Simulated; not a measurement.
Two states of NiF2

```xyz
6
Lattice="4.6133 0.0000 0.0000 0.0000 4.6133 0.0000 0.0000 0.0000 3.0595" Properties=species:S:1:pos:R:3 pbc="T T T"
Ni    0.0000    0.0000    0.0000
Ni    2.3067    2.3067    1.5297
F     1.4004    1.4004    0.0000
F     0.9062    3.7071    1.5297
F     3.2129    3.2129    0.0000
F     3.7071    0.9062    1.5297
```

Single point with r2SCAN, with U_eff = 5.69 eV on Ni d (all-electron-ortho-atomic projectors). Cutoff 500 eV, PAW datasets, 5×5×8 Γ-centred k mesh, fermi-dirac filling (width 0.1 eV).

State A: Ni1 up, Ni2 down (collinear spin). State B: Ni1 up, Ni2 up (collinear spin).

Which state is lower, and how do they differ?

State A is lower by 4.1 meV an atom at zero smearing.

| state | free energy (meV/atom) | largest moment in a small sphere (μB) | net moment (μB/cell) | gap on mesh (eV) | pressure (GPa) | largest force (eV/Å) |
| --- | --- | --- | --- | --- | --- | --- |
| A | 0.0 | 1.78 | 0.00 | 6.10 | 5.2 | 0.09 |
| B | 4.1 | 1.79 | 4.00 | 5.58 | 5.4 | 0.08 |

Origin: a database entry at a rescaled volume. Caveats: gaps of Fe, Co and Ni magnets come out low on these datasets; an odd or shifted mesh can miss the band edges, so this level's true gap may be smaller.

Cost: of two timed runs behind this (inputs of 6 atoms), the shorter needed 68 s of wall time and the longer 83 s, on one thread (processor not recorded). The program was a development build.
